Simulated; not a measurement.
**ScGa3: the effect of functional**

The system is ScGa3.

```
Ga Sc
1.0
     4.09500    0.00000    0.00000
     0.00000    4.09500    0.00000
     0.00000    0.00000    4.09500
Ga Sc
3 1
Cartesian
  2.0475 2.0475 0.0000
  2.0475 0.0000 2.0475
  0.0000 2.0475 2.0475
  0.0000 0.0000 0.0000
```

Alike in all runs:

```yaml
Program: an electronic-structure code
Task: band structure
Potentials_or_basis: all-electron LAPW, scalar-relativistic
Cutoff: 197 eV
Basis_error_allowed: 0.002 eV/atom
k_mesh: 7 × 7 × 7
Occupations: fermi-dirac, width 0.05 eV
Spin: no spin polarisation
```

One run gave: pressure -1.3 GPa. Which functional did it use?
A. r2SCAN
B. PBEsol
C. LDA

A.

```tsv
functional	pressure (GPa)
PBEsol	-2.6
LDA	-5.4
r2SCAN	-1.3
```

Not every run made on this cell is shown here.

Timing: 3 timed runs behind this (inputs of 4 atoms) took 15 to 19 s of wall time each, on 2 threads of AMD EPYC (Zen 3). The hosts were shared, and the program was a development build.
